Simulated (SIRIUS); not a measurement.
CaF2:

```
Ca F
1.0
     3.53250    0.00000    0.00000
     0.00000    4.16744    0.00000
     0.00000    0.00000    5.97778
Ca F
2 4
Direct
  0.00000 0.85503 0.20191
  0.00000 0.14497 0.70191
  0.50000 0.91036 0.48008
  0.00000 0.36682 0.35101
  0.00000 0.63318 0.85101
  0.50000 0.08964 0.98008
```

The cell comes from a database or a generator and needn't be the stable form of this composition.

Base run:

* Program: SIRIUS 7.12.0
* Functional: LDA
* Potentials or basis: all-electron FP-LAPW
* Cutoff: 273 eV
* Basis: apw+lo standard
* k mesh: 8 × 7 × 5
* Occupations: fermi-dirac, width 0.05 eV
* Spin: no spin polarisation

Its results: band gap on the k mesh 5.95 eV, indirect (least direct gap 6.33 eV); largest force 0.198 eV/Å.

**Question.** The run is repeated on the same cell with these changes: functional from LDA to PBEsol. What comes out?

**Answer.** Band gap on the k mesh 6.17 eV, indirect (least direct gap 6.55 eV); largest force 0.113 eV/Å.

Not every run made on this cell is shown here.

Wall time of the runs with 6 atoms in the input: LDA band structure, 26 min; PBEsol band structure, 30 min. They ran on one thread of Arm Neoverse V2. This isn't a like-for-like benchmark. The hosts were shared with other jobs.
